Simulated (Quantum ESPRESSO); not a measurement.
The system is CaH2O2 (Portlandite).

```
CELL_PARAMETERS angstrom
3.58900 0.00000 0.00000
-1.79450 3.10817 0.00000
0.00000 0.00000 4.91100
ATOMIC_POSITIONS crystal
Ca 0.00000 0.00000 0.00000
O 0.66667 0.33333 0.23410
O 0.33333 0.66667 0.76590
H 0.66667 0.33333 0.42850
H 0.33333 0.66667 0.57150
```

Base run:

| Item | Value |
| --- | --- |
| Program | Quantum ESPRESSO 7.5 |
| Functional | BLYP |
| Potentials or basis | GBRV 1.5 PBE |
| Cutoff | 612 eV |
| Density cutoff | 4898 eV |
| k mesh | 6 × 6 × 4, shifted |
| Occupations | fermi-dirac, width 0.05 eV |
| Spin | no spin polarisation |

Its results: pressure 5.7 GPa; largest force 1.449 eV/Å; electronic dielectric tensor (diagonal) 2.68, 2.68, 2.49.

After a change of settings the same cell gave: pressure 2.7 GPa; largest force 1.740 eV/Å; electronic dielectric tensor (diagonal) 2.75, 2.75, 2.52. Which change was it?
A. functional from BLYP to LDA; potentials or basis from GBRV 1.5 PBE to GBRV 1.5 LDA
B. functional from BLYP to WC
C. functional from BLYP to AM05
D. functional from BLYP to PBEsol; potentials or basis from GBRV 1.5 PBE to GBRV 1.5 PBEsol

C.

AM05 binds more tightly than BLYP, so the same cell stands under less pressure.

Caveats: the potentials were made for another functional, which shifts forces and pressure; the cell is more than 3 GPa from zero pressure, which shifts response properties (some runs).

Timing: 5 timed runs behind this (inputs of 5 atoms) took 5.1 to 6.1 min of wall time each (median 5.9 min), on one thread of Intel Xeon at 2.5 GHz (Skylake/Cascade Lake). The hosts were shared with other jobs, which can slow a run.
